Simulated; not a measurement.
## YMg, one cell by several methods

```
Y Mg
1.0
     3.79700    0.00000    0.00000
     0.00000    3.79700    0.00000
     0.00000    0.00000    3.79700
Y Mg
1 1
Direct
  0.50000 0.50000 0.50000
  0.00000 0.00000 0.00000
```

Atoms are numbered in the order listed.

Conventional cell: a = 3.797 Å, b = 3.797 Å, c = 3.797 Å, α = 90.00°, β = 90.00°, γ = 90.00°. Y (atom 1) has 8 Mg at 3.29 Å as nearest neighbours. Around Mg (atom 2) lie 8 Y at 3.29 Å.

The cell comes from COD entry 1539461, which wasn't checked; take it as a given geometry.

Spin polarisation is left out, and whether a magnetic state lies lower isn't shown here.

Levels of theory: DFT, PBEsol, PAW with the program's default frozen-core files, scalar-relativistic; DFT, PBEsol, all-electron LAPW, scalar-relativistic.

For PAW: a Γ-centred 9×9×9 k mesh, Fermi–Dirac smearing of 0.05 eV, cutoff 420 eV, no spin polarisation; the PAW files were made with PBE, and the program remakes their frozen cores for this functional. LAPW targets a basis error of 0.25 meV/atom. The runs share mesh, smearing and spin set-up. Plane-wave (PAW) pressures include the program's estimate of the Pulay term.

Stress and pressure are positive in compression.

Levels count from the Fermi level.

PAW results:

```
                      quantity     PAW
                pressure (GPa)   -1.23
highest filled level at M (eV)  -0.035
  lowest empty level at M (eV)   2.096
highest filled level at R (eV)  -1.218
  lowest empty level at R (eV)   1.933
highest filled level at Γ (eV)  -0.242
  lowest empty level at Γ (eV)   3.498
```

Problem. What does full-potential LAPW give for the same quantities?

Solution. 
```tsv
quantity	LAPW
pressure (GPa)	-1.24
highest filled level at M (eV)	-0.035
lowest empty level at M (eV)	2.096
highest filled level at R (eV)	-1.219
lowest empty level at R (eV)	1.936
highest filled level at Γ (eV)	-0.242
lowest empty level at Γ (eV)	3.498
```

Cost: of two timed runs behind this (inputs of 2 atoms), the shorter took 2.3 s of wall time and the longer 4.7 s, on one thread (processor not recorded). The program was a development build.
